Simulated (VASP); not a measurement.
Crystal: Te2Pd (Merenskyite).

```xyz
3
Lattice="4.0365 0.0000 0.0000 -2.0183 3.4957 0.0000 0.0000 0.0000 5.1262" Properties=species:S:1:pos:R:3 pbc="T T T"
Te    2.0183    1.1652    3.8446
Te    0.0000    2.3305    1.2815
Pd    0.0000    0.0000    0.0000
```

```yaml
Program: VASP 6.6.1
Task: relaxation of cell and atoms
Functional: BLYP
Potentials_or_basis: VASP PAW PBE potentials, release 64 (Te, Pd)
Cutoff: 600 eV
k_mesh: 8 × 8 × 5
Occupations: fermi-dirac, width 0.05 eV
Spin: no spin polarisation
```

At the start: pressure 13.5 GPa; volume 24.11 Å³/atom.

Question: How do energy, volume and symmetry change on relaxing?

Answer: Over 21 steps the energy falls by 145.9 meV/atom and the volume is 28.30 Å³/atom (+17.4 %); space group P-3m1 (No. 164, to 0.05 Å).

Step by step:
```
step  energy change (eV)  largest force (eV/Å)  pressure (GPa)  volume (Å³)
   1              0.0000                1.3050           13.54        72.33
   2             -0.0870                0.6970           -6.51        95.82
   3             -0.4240                0.0434           -0.18        83.16
   4             -0.4242                0.0249            0.00        82.93
   5             -0.4242                0.0067            0.19        82.71
   6             -0.4286                0.0215            0.17        82.88
   7             -0.4347                0.0719            0.17        83.34
   8             -0.4347                0.0750            0.14        83.37
   9             -0.4357                0.0771           -0.05        83.82
  10             -0.4361                0.0798           -0.22        84.20
  11             -0.4359                0.0853           -0.54        84.99
  12             -0.4362                0.0816           -0.33        84.47
  13             -0.4365                0.0697           -0.29        84.50
  14             -0.4373                0.0335           -0.17        84.58
  15             -0.4374                0.0411            0.15        84.74
  16             -0.4377                0.0067            0.03        84.67
  17             -0.4377                0.0085            0.01        84.67
  18             -0.4377                0.0076            0.02        84.68
  19             -0.4378                0.0054            0.02        84.72
  20             -0.4378                0.0011            0.09        84.78
  21             -0.4378                0.0079            0.02        84.91
```

Final structure:
```cif
data_structure
_symmetry_space_group_name_H-M 'P 1'
_symmetry_Int_Tables_number 1
_cell_length_a 4.1845
_cell_length_b 4.1845
_cell_length_c 5.5994
_cell_angle_alpha 90.000
_cell_angle_beta 90.000
_cell_angle_gamma 120.000
_cell_volume 84.91
loop_
_atom_site_label
_atom_site_type_symbol
_atom_site_fract_x
_atom_site_fract_y
_atom_site_fract_z
_atom_site_occupancy
Te1 Te 0.66667 0.33333 0.75074 1
Te2 Te 0.33333 0.66667 0.24926 1
Pd1 Pd 0.00000 0.00000 0.00000 1
```

Caveat: the volume moved by over 15 % at a fixed basis, so the end points are rough; the PAW data sets were made with another functional, which shifts forces and pressure a little; the volume moved by +17 % from the deposited cell, more than functionals usually miss.

Run time: the BLYP cell relaxation behind this (3 atoms in its input) took 8 min of wall time on one MPI rank of Intel Xeon Platinum 8488C (Sapphire Rapids). The command was `mpirun -np 1 vasp_std > vasp.out`. The host was shared with other jobs.
